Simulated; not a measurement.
## TaS2: equation of state with LDA

The system is TaS2.

```
Ta S
1.0
     1.66881    0.96349    6.32841
    -1.66881    0.96349    6.32841
     0.00000   -1.92698    6.32841
Ta S
1 2
Direct
  0.16675 0.16675 0.16675
  0.41845 0.41845 0.41845
  0.58181 0.58181 0.58181
```

Measurements of this composition are mostly on another form, of space group No. 194.

```yaml
Program: an electronic-structure code
Task: equation of state
Functional: LDA
Potentials_or_basis: all-electron LAPW, scalar-relativistic
Basis_error_allowed: 0.002 eV/atom
k_mesh: 9 × 9 × 9
Occupations: fermi-dirac, width 0.05 eV
Spin: no spin polarisation
```

The equilibrium volume is 19.50 Å³/atom. The bulk modulus at fixed shape and positions is 138 GPa and the pressure derivative of the bulk modulus is 4.2.

Energy against volume, from the lowest point:
| volume (Å³/atom) | energy (meV/atom) |
| --- | --- |
| 19.130 | 3.04 |
| 19.537 | 0.00 |
| 19.944 | 4.19 |
| 20.351 | 14.87 |
| 20.758 | 31.38 |
| 21.165 | 53.12 |
| 21.572 | 79.53 |

All runs of the series together: 5 min on 2 threads of Intel(R) Xeon(R) Platinum 8375C CPU @ 2.90GHz (Ice Lake) (shared host).

Caveat: the cell was scaled at fixed shape and fractional positions, which overstates the stiffness of a crystal with free parameters, most of all of layers and chains. Spin-orbit coupling is left out, which matters for the levels of Ta.
